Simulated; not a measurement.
Nb2O5:

```
Nb O
1.0
     3.09110   -2.62631    0.00000
     3.09110    2.62631    0.00000
    -2.80016    0.00000    5.13074
Nb O
2 5
Direct
  0.15030 0.22909 0.29506
  0.77091 0.84970 0.70494
  0.36268 0.79107 0.35373
  0.76211 0.88408 0.03605
  0.11592 0.23789 0.96395
  0.20893 0.63732 0.64627
  0.71714 0.28286 0.50000
```

The cell comes from a database or a generator and needn't be the stable form of this composition.

```yaml
Program: an electronic-structure code
Task: relaxation of cell and atoms
Functional: revPBE
Potentials_or_basis: built-in PAW
Cutoff: "420 eV (not typed: the program's choice for these potentials)"
k_mesh: 7 × 7 × 5
Occupations: fermi-dirac, width 0.05 eV
Spin: no spin polarisation
```

At the start: volume 11.90 Å³/atom.

Q: Where does the relaxation end?

A: It ends after 34 steps and the volume is 18.84 Å³/atom (+58.3 %); space group C2/m (No. 12, to 0.05 Å).

Step by step:
| step | energy change (eV) | largest force (eV/Å) | volume (Å³) |
| --- | --- | --- | --- |
| 1 | 0.0000 | 0.5959 | 83.30 |
| 2 | -0.0350 | 0.2652 | 84.07 |
| 3 | -0.0730 | 0.4496 | 85.51 |
| 4 | -0.1418 | 0.7686 | 90.04 |
| 5 | -0.2313 | 0.9015 | 95.56 |
| 6 | -0.4143 | 1.0150 | 101.09 |
| 7 | -0.4130 | 2.0998 | 107.33 |
| 8 | -0.6051 | 0.9378 | 103.02 |
| 9 | -0.7033 | 0.4346 | 105.96 |
| 10 | -0.7316 | 0.7367 | 107.46 |
| 11 | -0.8347 | 0.4162 | 105.20 |
| 12 | -0.8618 | 0.0927 | 104.31 |
| 13 | -0.8667 | 0.0327 | 104.17 |
| 14 | -0.8670 | 0.0185 | 104.10 |
| 15 | -0.8670 | 0.0011 | 104.12 |
| 16 | -1.4914 | 0.0227 | 104.12 |
| 17 | -1.7847 | 0.1752 | 109.59 |
| 18 | -1.9704 | 0.1570 | 115.93 |
| 19 | -2.0206 | 0.1138 | 122.80 |
| 20 | -2.0257 | 0.0194 | 123.00 |
| 21 | -2.0250 | 0.0341 | 123.13 |
| 22 | -2.0253 | 0.0057 | 123.10 |
| 23 | -2.2968 | 0.0177 | 123.10 |
| 24 | -2.4254 | 0.0892 | 128.01 |
| 25 | -2.4731 | 0.3778 | 131.76 |
| 26 | -2.4822 | 0.1558 | 131.87 |
| 27 | -2.4830 | 0.0227 | 132.16 |
| 28 | -2.4828 | 0.0036 | 132.21 |
| 29 | -2.5606 | 0.0084 | 132.21 |
| 30 | -2.5722 | 0.0578 | 132.02 |
| 31 | -2.5723 | 0.0068 | 132.08 |
| 32 | -2.5738 | 0.0067 | 132.08 |
| 33 | -2.5746 | 0.0024 | 131.90 |
| 34 | -2.5742 | 0.0023 | 131.90 |

Final structure:
```
Nb O
1.0
     4.56126   -3.35347   -0.01335
     4.56126    3.35347   -0.01335
    -4.15410    0.00000    4.32373
Nb O
2 5
Cartesian
  0.7197 -0.0843 1.3745
  4.2488 -0.0843 2.9225
  4.7648 1.5924 2.1418
  7.9190 -0.0843 0.3606
  -2.9506 -0.0843 3.9364
  0.2036 1.5924 2.1552
  2.4842 -0.0843 2.1485
```

Caveat: the volume moved by over 15 %; the plane-wave basis is chosen anew once the cell has moved, so the energies of steps on either side of that aren't comparable; the pressure holds a Pulay correction of +0.4 GPa for the finite cutoff; the PAW data sets come from PBE, with cores solved anew for the run's functional, which leaves a small shift of forces and pressure.

Timing: the revPBE cell relaxation behind this (7 atoms in its input) took 5.3 min of wall time on 4 threads of Arm Neoverse V1, with a peak memory of 0.64 GiB. The command was `dft run input.yaml --threads 4 --pin off --max-ram 11264MiB --backend cpu --events-out ev --progress --plain --runs-dir out`. The host was shared, so the time is rough. The program was a development build.
